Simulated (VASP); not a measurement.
# GaHO2 under changes of volume

One of the cells (8.027 Å³/atom); the others are scaled copies at fixed shape and fractional positions:

```xyz
8
Lattice="2.9843 0.0000 0.0000 0.0000 4.3623 0.0000 0.0000 0.0000 4.9325" Properties=species:S:1:pos:R:3 pbc="T T T"
Ga    0.0000    3.3818    0.0062
Ga    1.4921    0.9804    2.4724
O     1.4921    0.0384    4.1939
O     0.0000    4.3239    1.7276
O     1.4921    2.1595    0.7056
O     0.0000    2.2027    3.1718
H     0.0000    3.0315    2.5587
H     1.4921    1.3308    0.0925
```

The cell comes from a database or a generator and needn't be the stable form of this composition.

- Program: VASP 6.6.1
- Functional: PBE
- Potentials or basis: VASP PAW PBE potentials, release 64 (Ga_d, O, H)
- Cutoff: 520 eV
- k mesh: 9 × 6 × 6
- Occupations: fermi-dirac, width 0.05 eV
- Spin: no spin polarisation

```tsv
volume (Å³/atom)	energy over the lowest point (meV/atom)	pressure (GPa)	gap on the mesh (eV)	largest force (eV/Å)
7.397	57.61	24.4	4.10	0.980
7.554	?	?	?	?
7.712	20.30	13.3	3.63	0.524
8.027	2.64	4.3	3.19	0.118
8.184	0.00	0.5	2.99	0.146
8.341	0.95	-3.0	2.79	0.312
```

What does the run at 7.554 Å³/atom give?

Energy over the lowest point 36.24 meV/atom; pressure 18.6 GPa; gap on the mesh 3.86 eV; largest force 0.745 eV/Å.

Worked out: A Birch-Murnaghan fit of order 3 (a polynomial in V^(-2/3)) to the other rows has its minimum at 8.22 Å³/atom with B0 = V·E''(V) = 187 GPa and B' = 4.3 at fixed shape and positions, which overstates the stiffness. It gives 36.30 meV/atom at 7.554 Å³/atom, against the run's 36.24, and -dE/dV = 18.9 GPa, against 18.6. A straight line through the other rows of the gap, of slope -10.9 eV per unit of ln V (its deformation potential), gives 3.86 eV, against the run's 3.86.

Energies are extrapolated to zero smearing.

Spin-orbit coupling on Ga is left out.

Timing: 6 timed runs behind this (PBE equation of state; inputs of 8 atoms) took 68 to 78 s of wall time each (median 70 s), on one MPI rank of Intel Xeon 6975P-C (Granite Rapids). Launch command: `mpirun -np 1 vasp_std > vasp.out`. The hosts were shared, so the times are rough.
